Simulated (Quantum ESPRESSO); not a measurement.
Crystal: ScF3.

```xyz
4
Lattice="4.0125 0.0000 0.0000 0.0000 4.0125 0.0000 0.0000 0.0000 4.0125" Properties=species:S:1:pos:R:3 pbc="T T T"
Sc    0.0000    0.0000    0.0000
F     0.0000    0.0000    2.0062
F     0.0000    2.0062    0.0000
F     2.0062    0.0000    0.0000
```

Base run:

| Property | Result |
| --- | --- |
| Program | Quantum ESPRESSO 7.5 |
| Functional | AM05 |
| Potentials or basis | GBRV 1.5 PBE |
| Cutoff | 612 eV |
| Density cutoff | 4898 eV |
| k mesh | 6 × 6 × 6, shifted |
| Occupations | fermi-dirac, width 0.05 eV |
| Spin | no spin polarisation |

Its results: pressure 1.5 GPa; electronic dielectric tensor (diagonal) 2.24.

Task: The run is repeated on the same cell with these changes: functional from AM05 to WC. What comes out?

Result: Pressure 0.9 GPa; electronic dielectric tensor (diagonal) 2.24.

Caveats: the potentials were made for another functional, which shifts forces and pressure.

Time and hardware: of two timed runs behind this (inputs of 4 atoms), the shorter took 3.8 min of wall time and the longer 4 min, on one thread of Intel Xeon at 2.5 GHz (Skylake/Cascade Lake). The hosts were shared with other jobs.
